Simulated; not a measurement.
**TaS2: relaxation of cell and atoms with RPBE**

The system is TaS2.

```
Ta S
1.0
     3.33852    0.00000    0.00000
    -1.66926    2.89124    0.00000
     0.00000    0.00000   12.55107
Ta S
2 4
Cartesian
  0.0000 0.0000 9.4133
  0.0000 0.0000 3.1378
  0.0000 1.9275 4.6874
  1.6693 0.9637 10.9630
  1.6693 0.9637 7.8637
  0.0000 1.9275 1.5881
```

The cell is a database's computed one.

- Program: an electronic-structure code
- Task: relaxation of cell and atoms
- Functional: RPBE
- Potentials or basis: built-in PAW
- Cutoff: 420 eV (not typed: the program's choice for these potentials)
- k mesh: 9 × 9 × 3
- Occupations: fermi-dirac, width 0.05 eV
- Spin: no spin polarisation

```json
{"Relaxed volume": "25.96 Å³/atom", "Relaxed cell": "a = 3.367 Å, b = 3.367 Å, c = 15.863 Å, α = 90.00°, β = 90.00°, γ = 120.00°", "Space group after relaxing (to 0.05 Å)": "P6_3/mmc (No. 194)", "Energy gained by relaxing": "34.7 meV/atom", "Ionic steps": "14", "Pressure after relaxing": "0.0 GPa"}
```

The path:
```
step  energy change (eV)  largest force (eV/Å)  volume (Å³)
   1              0.0000                0.2913       121.15
   2             -0.1006                0.0176       131.39
   3             -0.1560                0.1154       135.51
   4             -0.1803                0.0450       141.14
   5             -0.1849                0.0886       144.96
   6             -0.1861                0.0220       146.66
   7             -0.1861                0.0009       146.59
   8             -0.2019                0.0012       146.59
   9             -0.2048                0.0019       149.37
  10             -0.2064                0.0341       153.57
  11             -0.2065                0.0014       154.24
  12             -0.2064                0.0018       155.51
  13             -0.2063                0.0004       155.77
  14             -0.2084                0.0002       155.77
```

Final structure:
```
CELL_PARAMETERS angstrom
3.36728 0.00000 0.00000
-1.68364 2.91615 0.00000
0.00000 0.00000 15.86320
ATOMIC_POSITIONS crystal
Ta 0.00000 0.00000 0.75000
Ta 0.00000 0.00000 0.25000
S 0.33333 0.66667 0.34869
S 0.66667 0.33333 0.84869
S 0.66667 0.33333 0.65131
S 0.33333 0.66667 0.15131
```

Wall time 100 s on 2 threads of Intel(R) Xeon(R) Processor @ 2.50GHz (Skylake/Cascade Lake) (shared host), peak memory 0.48 GiB.

Caveat: the volume moved by over 15 %; the plane-wave basis is chosen anew once the cell has moved, so the energies of steps on either side of that aren't comparable; this functional lacks dispersion, which binds the layers, so the pressure and a relaxed spacing across them are unreliable, and here the layers came unbound; the PAW data sets come from PBE, with cores solved anew for the run's functional, which leaves a small shift of forces and pressure. Spin-orbit coupling is left out, which matters for the levels of Ta.
